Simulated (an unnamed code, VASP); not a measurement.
**One calculation of BaH2, two programs**

```xyz
12
Lattice="6.8428 0.0000 0.0000 0.0000 4.1783 0.0000 0.0000 0.0000 7.8908" Properties=species:S:1:pos:R:3 pbc="T T T"
Ba    5.2041    1.0446    3.0546
Ba    1.6387    3.1337    4.8361
Ba    1.7827    1.0446    0.8908
Ba    5.0601    3.1337    7.0000
H     3.6141    1.0446    5.3722
H     3.2287    3.1337    2.5186
H     0.1927    1.0446    6.4639
H     6.6501    3.1337    1.4268
H     2.4286    3.1337    7.3260
H     4.4142    1.0446    0.5647
H     5.8500    3.1337    4.5101
H     0.9928    1.0446    3.3806
```

The cell comes from a database or a generator and needn't be the stable form of this composition.

Alike in both runs: task electric field gradients; functional PBE; k mesh 3 × 5 × 3; occupations fermi-dirac, width 0.02 eV; no spin polarisation.

|  | VASP | unnamed code |
| --- | --- | --- |
| version | VASP 6.6.1 | unnamed code |
| potentials or method | VASP PAW PBE potentials, release 64 (Ba_sv, H) | plane-wave PAW, scalar-relativistic |
| plane-wave cutoff (eV) | 520 | 420 |
| valence electrons in the cell | 48 | 48 |

```tsv
	VASP	unnamed code	unnamed code less VASP
gap on the k mesh at the Fermi level (eV)	2.92	2.94	+0.026
pressure (GPa)	-0.1	-0.5	-0.39
largest component of the traceless stress (GPa)	0.08	0.09	+0.010
rms of the force components (eV/Å)	0.009	0.012	+0.0028
Vzz of the field gradient on the site that differs most (V/Å²)	52.2	50.9	-1.28
```

Atom by atom the forces differ by 0.005 eV/Å (rms over components). With one functional, cell and mesh, what is left measures potentials, basis and numerics. The unnamed code warned: «gradients_without_spin_orbit».

Caveats: spin-orbit coupling is left out, which moves the levels of the heavy elements; an odd mesh through Γ misses points on the zone boundary, where band edges often lie. Expect the measured gap to be larger: semilocal functionals such as PBE lack the derivative discontinuity.

Cost of the runs:

|  | VASP | unnamed code |
| --- | --- | --- |
| wall time | not given | 11 s |
| run on | 1 core | 1 thread |
| processor | Intel Xeon Platinum 8488C (Sapphire Rapids) | not recorded |
| launch command | `mpirun -np 1 vasp_std > vasp.out` | `dft run input.yaml --threads 1 --pin off --max-ram 2560MiB --backend cpu --events-out ev --progress --plain --runs-dir out` |

Each run was timed once on a host shared with other jobs, which can slow it. A time includes anything else that the run computed. The unnamed code was a development build.
